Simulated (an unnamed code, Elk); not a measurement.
## PbS: Fourier components of the all-electron density

```xyz
4
Lattice="2.9405 -2.9000 0.0000 2.9405 2.9000 0.0000 -1.0800 0.0000 11.7093" Properties=species:S:1:pos:R:3 pbc="T T T"
Pb    3.8740    0.0000    7.4516
Pb    0.9270    0.0000    4.2577
S     0.9319    0.0000    7.0092
S     3.8690    0.0000    4.7001
```

Atom numbers follow the list: Pb1, Pb2, S3, S4.

The cell is COD entry 2106944, as deposited and not checked against the literature; nothing was relaxed.

No spin–orbit coupling, which matters for the heavy atoms here.

These are results of DFT, PBE, all-electron APW+lo, Dirac cores, scalar-relativistic bands in Elk 11.2.3 with local patches, not measurements.

Sampling and basis: a Γ-centred 6×6×2 k mesh, Fermi–Dirac smearing of 0.0272 eV, R·Kmax = 8 on the mean sphere radius, lmax = 10, no spin polarisation; local orbitals for empty d or f shells were added to the species files; the unnamed code's LAPW agrees with Elk's plain run of this crystal within 0.15 eV in the gap (where the two part, Elk's levels and gaps are left out).

|F| is in electrons for the cell listed above (4 atoms), for atoms at rest (no thermal factor, no anomalous dispersion); h k l refer to that cell's reciprocal vectors, one member of each set of equal d and |F|.

```csv
h k l,count,d (Å),sin θ/λ (1/Å),F modulus (e)
0 0 1,2,11.7093,0.043,?
0 0 2,2,5.8546,0.085,12.76
0 1 0,4,4.1209,0.121,21.12
1 0 -1,4,3.9684,0.126,83.67
0 0 3,2,3.9031,0.128,134.60
0 1 1,4,3.8109,0.131,109.76
0 1 -2,4,3.4773,0.144,124.66
0 1 2,4,3.2718,0.153,115.12
0 1 -3,4,2.9299,0.171,72.10
1 1 0,2,2.9281,0.171,160.01
0 0 4,2,2.9273,0.171,156.92
1 1 -1,2,2.9041,0.172,145.82
1 -1 0,2,2.9000,0.172,?
1 -1 -1,4,2.8150,0.178,112.73
1 1 1,2,2.7811,0.180,69.91
0 1 3,4,2.7465,0.182,34.83
1 1 -2,2,2.7207,0.184,?
1 -1 2,4,2.5987,0.192,12.65
1 1 2,2,2.5276,0.198,60.30
1 0 -4,4,2.4628,0.203,33.09
```

Fill in the row 1 -1 0.

|F| = 167.66 e.

Fill in the row 1 1 -2.

|F| = 37.56 e.

Fill in the row 0 0 1.

|F| = 131.77 e.

What is F(000)?

The number of electrons in the cell, 196.

Wall times with 4 atoms in the input: unnamed code, 5.1 min, on one thread of Arm Neoverse V2. Time covers all that its run computed. The hosts were shared, and the unnamed code was a development build.
